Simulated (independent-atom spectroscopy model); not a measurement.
**NaLuO₂: microprobe k-ratios**

Material: NaLuO₂, density 7.456 g/cm³ (from a DFT-relaxed cell). Simulated microprobe data: single-scattering Monte Carlo (8000 tracks, Dirac elastic cross sections, Joy-Luo stopping), k-ratios against notional pure-element standards, absorption on the way out, no fluorescence or Coster-Kronig feeding. H to Be give no line. Absorption of lines under 1 keV comes from tables that are poor there, so their k-ratios are uncertain by tens of per cent; lines near an edge of the matrix are ill-defined too.

Input settings:

```yaml
task: "epma"
elements: ["Na", "Lu", "O"]
counts: [1, 1, 2]
density: 7.456   # g/cm^3
beam_energy: 25.0   # keV
take_off_angle: 52.5   # deg
```

Beam 25 keV at normal incidence, take-off angle 52.5°.

```
 line  mass share (%)  k-ratio  k / mass fraction  escaping fraction  mean depth (nm)
Na Kα            10.0   0.0525               0.52               0.32              580
Lu Lα            76.1    0.694               0.91               0.95              440
 O Kα            13.9   0.0516               0.37               0.14              600
```

Run: 1.0 s of CPU time on 1 thread of Intel(R) Xeon(R) Processor @ 2.60GHz (shared host), peak memory 0.87 GiB. The time includes the standards where they had not yet been cached.
